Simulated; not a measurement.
# Step by step: BeTe, atoms shaken at random, then relaxed with the cell

Computed with DFT, r2SCAN, PAW with the program's default frozen-core files, scalar-relativistic.

Command: `dft run input.yaml --threads 1 --pin off --max-ram 2048MiB --backend cpu --events-out ev --progress --plain --runs-dir out` The run took 100 s on 1 thread of Arm Neoverse V1, with other jobs on the host, peak memory 0.59 GiB.

```yaml
crystal:
  lattice:
    - [0.0, 2.77, 2.77]
    - [2.77, 0.0, 2.77]
    - [2.77, 2.77, 0.0]
  atoms:
    - { symbol: Be, position: [0.02553021, 0.00542301, -0.0319307] }
    - { symbol: Te, position: [0.25062358, 0.22259477, 0.24419581] }
kpoints:
  mp_grid: { grid: [7, 7, 7] }
scf:
  occupations: { method: fermi_dirac, width: 0.05 }
hamiltonian:
  xc: r2scan
  pseudopotentials: { kind: paw }
output:
  forces: true
  stress: true
  efg: { contact_densities: true }
  write_density: true
  write_potential: true
  elf: true
  volumetric_format: npy
relax:
  f_tol: 0.01
  max_steps: 80
  cell: {}
```

Spin–orbit coupling is left out, though it moves levels of the heavy atoms by tenths of an eV or more.

The cell comes from COD entry 9008838, which wasn't checked; take it as a given geometry. It differs from other determinations. The listed cell was then made from it by scaling, straining or moving an atom.

The cutoff is 500 eV; energies and pressures of the walk include the program's estimate of the Pulay term. The PAW files were made with PBE; their cores are remade for this functional.

Each frame lists the cell vectors (Å), then Cartesian positions (Å) and forces (eV/Å). Free energies count from the first step, -7088.9556 eV.

The walk took 5 evaluations in all; steps that aren't listed are left out.

Step 1: E = 0.0 meV, P = 4.98 GPa

```
cell 0.0000 2.7700 2.7700 2.7700 0.0000 2.7700 2.7700 2.7700 0.0000
Be   -0.0734   -0.0177    0.0857    -0.135  -0.044  -1.198
Te    1.2930    1.3706    1.3108     0.135   0.044   1.198
```

Step 2: E = -111.3 meV, P = -0.57 GPa

```
cell -0.0654 2.8358 2.8221 2.8394 -0.0692 2.8259 2.7803 2.7804 -0.0100
Be   -0.0886   -0.0127   -0.0285     0.034  -0.034   0.267
Te    1.3081    1.3703    1.4500    -0.034   0.034  -0.267
```

Step 3: E = -131.3 meV, P = -0.41 GPa

```
cell 0.0046 2.8427 2.8232 2.8397 0.0074 2.8204 2.8483 2.8485 -0.0012
Be   -0.0842   -0.0173    0.0109    -0.007   0.003  -0.045
Te    1.3375    1.4086    1.4116     0.007  -0.003   0.045
```

**Question.** How does the relaxation end?

**Answer.** It converges, with a = 4.001 Å, b = 4.000 Å, c = 4.002 Å, α = 59.99°, β = 59.99°, γ = 60.01° for the cell as listed; within 0.05 Å it has space group F-43m; smaller departures are within what the tolerances leave open. The last solve (on a basis chosen afresh for the final cell, so its energy is not quite comparable) gives E = -132.6 meV, P = -0.02 GPa:
```
cell 0.0002 2.8295 2.8282 2.8294 0.0003 2.8281 2.8298 2.8298 -0.0001
Be   -0.0845   -0.0164    0.0060     0.000   0.000   0.000
Te    1.3304    1.3985    1.4199     0.000   0.000   0.000
```
